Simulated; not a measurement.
AlGa$_{3}$N$_{4}$: how the energy converges with the cutoff

AlGa$_{3}$N$_{4}$, P1, a = 4.412 Å, b = 4.409 Å, c = 4.407 Å, α, β, γ = 90.3°, 90.6°, 90.2°. The program: PBE, PAW, cutoff varied, Γ-centred 6×6×6 mesh on 8 atoms, Gaussian smearing 0.02 eV; no spin polarisation. Single points at one geometry with displaced atoms, the cutoff alone changed; ΔE is the energy at zero smearing over the run at 600 eV. The runs up to 350 eV lie under the cutoff recommended for these PAW datasets.

```tsv
cutoff (eV)	ΔE (meV/atom)
200	?
250	1031.94
300	184.36
350	36.70
420	3.49
```

Problem. Assume ΔE falls exponentially with the cutoff, fit y = ln ΔE against x, the cutoff in eV, to the other rows, and predict the missing value.

Solution. y = 6.939, 5.217, 3.603, 1.250. Means x = 330.0, y = 4.2523; Σ(Δx)² = 15800, ΣΔxΔy = -527.1; the slope is their ratio. y = 15.26 − 0.03336 x, a factor of ten per 69 eV. At 200 eV this gives ΔE = 5366.87 meV/atom. The run gave 4891.44, a ratio of 1.10. The decay is steady over these rows.

Time and hardware: 6 of the runs behind this (PBE single point; inputs of 8 atoms) took 8.1 to 24 s of wall time each (median 10 s), on 2 threads of Intel Xeon at 2.7 GHz. The hosts were shared with other jobs. The program was a development build.
